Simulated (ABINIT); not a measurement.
# Nb (Im-3m) in ABINIT: further runs, part 2 of 2

ABINIT 10.8.3 (patched build). Earlier steps stand in the parts before.

### 3 Band structure, PW91

The input, run.abi:

```
# Datasets: ground state, then fixed potential
ndtset 2

# Pseudopotentials
pp_dirpath "./"
pseudos "Nb.GGA_PBE-JTH.xml"

# Structure
acell 2.8820459413 2.8820459413 2.8820459413 Angstrom
rprim
    -0.5773502692     0.5773502692     0.5773502692
     0.5773502692    -0.5773502692     0.5773502692
     0.5773502692     0.5773502692    -0.5773502692
ntypat 1
znucl 41
natom 1
typat 1
xcart
     0.0000000000     0.0000000000     0.0000000000

# Plane-wave basis
ecut 15.0
pawecutdg 30.0

# Exchange and correlation
ixc -109134

# Bands and occupations
occopt 3
tsmear 0.00183747

# SCF cycle
nstep 100

# Output
iomode 3
prtwf 0
prteig 0
prtebands 0
prtden1 1
prtvha1 1
prtvclmb1 1
prtpot1 1

# Dataset 1
kptopt1 1
ngkpt1 11 11 11
nshiftk1 1
shiftk1 0.0 0.0 0.0
nband1 11
tolvrs1 1.0e-9

# Dataset 2: bands along G-H-N-G-P-H
iscf2 -2
getden2 1
nband2 15
nbdbuf2 2
tolwfr2 1.0e-12
kptopt2 -5
ndivsm2 5
prteig2 1
prtvol2 -3
kptbounds2
     0.0000000000     0.0000000000     0.0000000000
     0.5000000000    -0.5000000000     0.5000000000
     0.0000000000     0.0000000000     0.5000000000
     0.0000000000     0.0000000000     0.0000000000
     0.2500000000     0.2500000000     0.2500000000
     0.5000000000    -0.5000000000     0.5000000000
```

Potentials or basis: JTH PAW PBE v2.0.

The run is started by

```console
> abinit run.abi > log 2>&1
```

run.abo:

```text
.Version 10.8.3 of ABINIT
 DATASET    1 : space group Im -3 m (#229); Bravais cI (body-center cubic)
================================================================================
 Values of the parameters that define the memory need for DATASET  1.
     intxc =       0    ionmov =       0      iscf =      17    lmnmax =      18
     lnmax =       6     mgfft =      20  mpssoang =       3    mqgrid =    3001
     natom =       1  nloc_mem =       2    nspden =       1   nspinor =       1
    nsppol =       1      nsym =      48    n1xccc =       1    ntypat =       1
    occopt =       3   xclevel =       2
       mpw =         370          nfft =        8000          nkpt =          56
 PAW method is used; the additional fine FFT grid is defined by:
   mgfftf=        30    nfftf =     27000
================================================================================
================================================================================

 DATASET    2 : space group Im -3 m (#229); Bravais cI (body-center cubic)
================================================================================
 Values of the parameters that define the memory need for DATASET  2.
     intxc =       0    ionmov =       0      iscf =      -2    lmnmax =      18
     lnmax =       6     mgfft =      20  mpssoang =       3    mqgrid =    3001
     natom =       1  nloc_mem =       2    nspden =       1   nspinor =       1
    nsppol =       1      nsym =      48    n1xccc =       1    ntypat =       1
    occopt =       3   xclevel =       2
       mpw =         370          nfft =        8000          nkpt =          30
 PAW method is used; the additional fine FFT grid is defined by:
   mgfftf=        30    nfftf =     27000
================================================================================
================================================================================

--------------------------------------------------------------------------------
------------- Echo of variables that govern the present computation ------------
--------------------------------------------------------------------------------
 -outvars: echo values of preprocessed input variables --------
            acell      5.4462775113E+00  5.4462775113E+00  5.4462775113E+00 Bohr
              amu      9.29063800E+01
             ecut      1.50000000E+01 Hartree
           getden1          0
           getden2          1
             iscf1         17
             iscf2         -2
              ixc     -109134
           jdtset        1    2
           kptopt1          1
           kptopt2         -5
         kptrlatt       11    0    0      0   11    0      0    0   11
          kptrlen1     5.99090526E+01
          kptrlen2     3.00000000E+01
            natom           1
            nband1         11
            nband2         15
           nbdbuf1          0
           nbdbuf2          2
           ndtset           2
           ndivsm1          0
           ndivsm2          5
[... 273 lines left out ...]
  3.52E-13  6.55E-13  1.64E-13  8.31E-13  2.08E-13  3.28E-13  2.43E-13  7.64E-13
  2.30E-13  7.14E-13  2.01E-13  6.68E-13  6.56E-13  1.17E-10  3.58E-06
 -1.5016E+00 -5.9985E-01 -5.9800E-01 -5.9800E-01  2.9788E-01  5.0936E-01
  5.0936E-01  5.1745E-01  5.9343E-01  6.2233E-01  1.0385E+00  1.0442E+00
  1.0442E+00  1.2791E+00  1.4328E+00
 Non-SCF case, kpt    3 (  0.14286 -0.14286  0.14286), residuals and eigenvalues=
[... 153 lines left out ...]
  5.2627E-01  6.5249E-01  6.5249E-01  8.7867E-01  8.8259E-01  8.8259E-01
  1.1939E+00  1.1939E+00  1.2750E+00
 Non-SCF case, kpt   29 (  0.45833 -0.37500  0.45833), residuals and eigenvalues=
  3.04E-13  6.84E-13  3.01E-13  5.18E-13  1.31E-13  2.66E-13  3.28E-13  1.95E-13
  1.74E-13  2.87E-13  7.89E-13  2.41E-13  6.66E-13  4.16E-13  5.97E-13
 -1.4890E+00 -6.2873E-01 -6.2873E-01 -6.2432E-01  3.7669E-01  3.7669E-01
  6.2668E-01  6.8055E-01  6.8055E-01  8.4621E-01  8.4621E-01  8.6077E-01
  1.2059E+00  1.2246E+00  1.2246E+00
 Non-SCF case, kpt   30 (  0.50000 -0.50000  0.50000), residuals and eigenvalues=
  3.45E-13  8.28E-13  6.10E-13  4.44E-13  9.39E-14  2.95E-13  6.04E-13  6.80E-13
  4.38E-13  5.21E-13  5.75E-13  2.09E-13  4.67E-13  8.44E-13  3.67E-13
 -1.4884E+00 -6.2830E-01 -6.2830E-01 -6.2830E-01  3.6613E-01  3.6613E-01
  6.9710E-01  6.9710E-01  6.9710E-01  8.2479E-01  8.2479E-01  8.2479E-01
  1.1630E+00  1.2413E+00  1.2413E+00

--- !ResultsGS
iteration_state: {dtset: 2, }
comment   : Summary of ground state results
lattice_vectors:
- [ -3.1444098,   3.1444098,   3.1444098, ]
- [  3.1444098,  -3.1444098,   3.1444098, ]
- [  3.1444098,   3.1444098,  -3.1444098, ]
lattice_lengths: [   5.44628,    5.44628,    5.44628, ]
lattice_angles: [109.471, 109.471, 109.471, ] # degrees, (23, 13, 12)
lattice_volume:   1.2435905E+02
convergence: {deltae:  0.000E+00, res2:  0.000E+00, residm:  9.898E-13, diffor:  0.000E+00, }
etotal    :  -5.75917535E+01
entropy   :   0.00000000E+00
fermie    :   4.96473477E-01
cartesian_stress_tensor: null
pressure_GPa: null
xred      :
- [  0.0000E+00,   0.0000E+00,   0.0000E+00, Nb]
cartesian_forces: null
force_length_stats: {min: null, max: null, mean: null, }
...

 Integrated electronic density in atomic spheres:
 ------------------------------------------------
 Atom  Sphere_radius  Integrated_density
    1        2.22094         10.14127129

================================================================================

 ----iterations are completed or convergence reached----

 Mean square residual over all n,k,spin=   41.759E-14; max=  98.983E-14
 reduced coordinates (array xred) for    1 atoms
       0.000000000000      0.000000000000      0.000000000000

 cartesian coordinates (angstrom) at end:
    1      0.00000000000000     0.00000000000000     0.00000000000000
 length scales=  5.446277511341  5.446277511341  5.446277511341 bohr
              =  2.882045941300  2.882045941300  2.882045941300 angstroms
 Eigenvalues (hartree) for nkpt=  30  k points:
 kpt#   1, nband= 15, wtk=  1.00000, kpt=  0.0000  0.0000  0.0000 (reduced coord)
  -1.50240   -0.59653   -0.59653   -0.59653    0.28299    0.51068    0.51068    0.51068
   0.61486    0.61486    1.01861    1.01861    1.01861    1.40751    1.40751
 kpt#   2, nband= 15, wtk=  1.00000, kpt=  0.0714 -0.0714  0.0714 (reduced coord)
  -1.50160   -0.59985   -0.59800   -0.59800    0.29788    0.50936    0.50936    0.51745
   0.59343    0.62233    1.03852    1.04423    1.04423    1.27912    1.43275
 kpt#   3, nband= 15, wtk=  1.00000, kpt=  0.1429 -0.1429  0.1429 (reduced coord)
  -1.49943   -0.60817   -0.60228   -0.60228    0.33768    0.50990    0.50990    0.53725
   0.54356    0.64092    1.08255    1.11171    1.11171    1.13253    1.42126
 kpt#   4, nband= 15, wtk=  1.00000, kpt=  0.2143 -0.2143  0.2143 (reduced coord)
  -1.49643   -0.61748   -0.60857   -0.60857    0.38717    0.48716    0.52082    0.52082
   0.56852    0.65913    1.04305    1.13006    1.17345    1.17345    1.35129
 kpt#   5, nband= 15, wtk=  1.00000, kpt=  0.2857 -0.2857  0.2857 (reduced coord)
  -1.49330   -0.62439   -0.61565   -0.61565    0.41729    0.43675    0.54811    0.54811
   0.60800    0.67623    1.03969    1.10793    1.10793    1.17302    1.42454
 kpt#   6, nband= 15, wtk=  1.00000, kpt=  0.3571 -0.3571  0.3571 (reduced coord)
  -1.49066   -0.62766   -0.62211   -0.62211    0.39820    0.40579    0.59368    0.59368
[... 59 lines left out ...]
  -1.49313   -0.62863   -0.62863   -0.60238    0.42036    0.46697    0.46697    0.63127
   0.63127    0.86113    0.89410    0.89410    1.11083    1.23277    1.23277
 kpt#  27, nband= 15, wtk=  1.00000, kpt=  0.3750 -0.1250  0.3750 (reduced coord)
  -1.49199   -0.62989   -0.62989   -0.60531    0.44147    0.44147    0.45265    0.63330
   0.63330    0.87311    0.89896    0.89896    1.19048    1.19048    1.22570
 kpt#  28, nband= 15, wtk=  1.00000, kpt=  0.4167 -0.2500  0.4167 (reduced coord)
  -1.49038   -0.62956   -0.62956   -0.61473    0.40528    0.40528    0.52627    0.65249
   0.65249    0.87867    0.88259    0.88259    1.19387    1.19387    1.27505
 kpt#  29, nband= 15, wtk=  1.00000, kpt=  0.4583 -0.3750  0.4583 (reduced coord)
  -1.48895   -0.62873   -0.62873   -0.62432    0.37669    0.37669    0.62668    0.68055
   0.68055    0.84621    0.84621    0.86077    1.20586    1.22459    1.22459
 kpt#  30, nband= 15, wtk=  1.00000, kpt=  0.5000 -0.5000  0.5000 (reduced coord)
  -1.48839   -0.62830   -0.62830   -0.62830    0.36613    0.36613    0.69710    0.69710
   0.69710    0.82479    0.82479    0.82479    1.16300    1.24135    1.24135

== END DATASET(S) ==============================================================
================================================================================

 -outvars: echo values of variables after computation  --------
            acell      5.4462775113E+00  5.4462775113E+00  5.4462775113E+00 Bohr
           etotal1    -5.7591753490E+01
            fcart1    -0.0000000000E+00 -0.0000000000E+00 -0.0000000000E+00
            rprim     -5.7735026920E-01  5.7735026920E-01  5.7735026920E-01
                       5.7735026920E-01 -5.7735026920E-01  5.7735026920E-01
                       5.7735026920E-01  5.7735026920E-01 -5.7735026920E-01
           strten1     1.1680860830E-04  1.1680860830E-04  1.1680860830E-04
                       0.0000000000E+00  0.0000000000E+00  0.0000000000E+00
 Calculation completed.
```

What came out:

```
Free energy                                           : -1567.1514 eV
Band gap on the k mesh                                : none (metal or under the smearing width)
Valence electrons inside the program's atomic spheres : Nb 10.14 (radii [1.1753] Å)
```

Levels at the corners of the path, in eV from the Fermi level:
```tsv
point	band 2	band 3	band 4	band 5	band 6	band 7	band 8	band 9	band 10	band 11
Γ	-29.74	-29.74	-29.74	-5.81	0.39	0.39	0.39	3.22	3.22	14.21
H	-30.61	-30.61	-30.61	-3.55	-3.55	5.46	5.46	5.46	8.93	8.93
N	-31.00	-30.14	-29.75	-3.58	-1.57	2.26	3.24	3.90	6.20	11.61
Γ	-29.74	-29.74	-29.74	-5.81	0.39	0.39	0.39	3.22	3.22	14.21
P	-30.38	-30.38	-30.38	-1.04	-1.04	-1.04	4.02	4.02	9.21	11.72
H	-30.61	-30.61	-30.61	-3.55	-3.55	5.46	5.46	5.46	8.93	8.93
```

Caveat: the cutoff is too short for stress, so the log's stress isn't used; the PAW data sets were made with another functional, which shifts forces and pressure a little.

### 4 Equation of state, PBE

The input, run.abi:

```
# Datasets: one volume each
ndtset 7
getwfk -1
scalecart1 3*0.9795861087
scalecart2 3*0.9864848297
scalecart3 3*0.9932883884
scalecart4 3*1.0000000000
scalecart5 3*1.0066227096
scalecart6 3*1.0131594038
scalecart7 3*1.0196128224

# Pseudopotentials
pp_dirpath "./"
pseudos "Nb_ONCV_PBE-1.2.upf"

# Structure
acell 3*1.0
rprim
    -3.1444097851     3.1444097851     3.1444097851
     3.1444097851    -3.1444097851     3.1444097851
     3.1444097851     3.1444097851    -3.1444097851
ntypat 1
znucl 41
natom 1
typat 1
xred
     0.0000000000     0.0000000000     0.0000000000

# Plane-wave basis
ecut 41.0

# k points
kptopt 1
ngkpt 11 11 11
nshiftk 1
shiftk 0.0 0.0 0.0

# Exchange and correlation
ixc 11

# Bands and occupations
nband 11
occopt 3
tsmear 0.00183747

# SCF cycle
nstep 100
tolvrs 1.0e-10

# Output
iomode 3
prtwf 1
prtden 0
prteig 0
prtebands 0
enunit 1
```

Potentials or basis: SG15 NC PBE v1.2.

The run is started by

```console
> abinit run.abi > log 2>&1
```

Results (log left out):

* Equilibrium volume: 18.23 Å³/atom
* Bulk modulus: 172 GPa
* Pressure derivative of the bulk modulus: 3.3

Energy against volume, from the lowest point:
| volume (Å³/atom) | energy (meV/atom) |
| --- | --- |
| 17.322 | 25.16 |
| 17.691 | 8.08 |
| 18.060 | 0.00 |
| 18.428 | 0.29 |
| 18.797 | 8.20 |
| 19.165 | 23.10 |
| 19.534 | 44.37 |

Caveat: pressures at fixed basis lie under the slope of the energies.

### 5 The runs side by side

| task | level | potentials or basis | cutoff (eV) | fine-grid cutoff | gap on the mesh (eV) |
| --- | --- | --- | --- | --- | --- |
| band structure | PBE | JTH PAW PBE v2.0 | 408 | 816.342 eV | none |
| band structure | PW91 | JTH PAW PBE v2.0 | 408 | 816.342 eV | none |
| equation of state | PBE | SG15 NC PBE v1.2 | 1116 | - | - |

Alike in all rows: no spin polarisation; cell as given; k mesh 11 × 11 × 11; smearing fermi-dirac 0.05 eV.

Caveats: the PAW data sets were made with another functional, which shifts forces and pressure a little (some runs); pressures at fixed basis lie under the slope of the energies (some runs).

Absolute energies hang on the potentials; compare differences alone.

### 6 Comparison with measurements

Step 4. Measured bulk modulus of Nb: 169 GPa (quoted in “Pressure effects on the electronic structure and superconductivity of (TaNb)0.67(HfZrTi)0.33 high entropy alloy”, 2019, arxiv:1910.08312). This calculation gives 172 GPa (+1.6 %). The fit is for a static lattice scaled at fixed shape and fixed fractional positions.
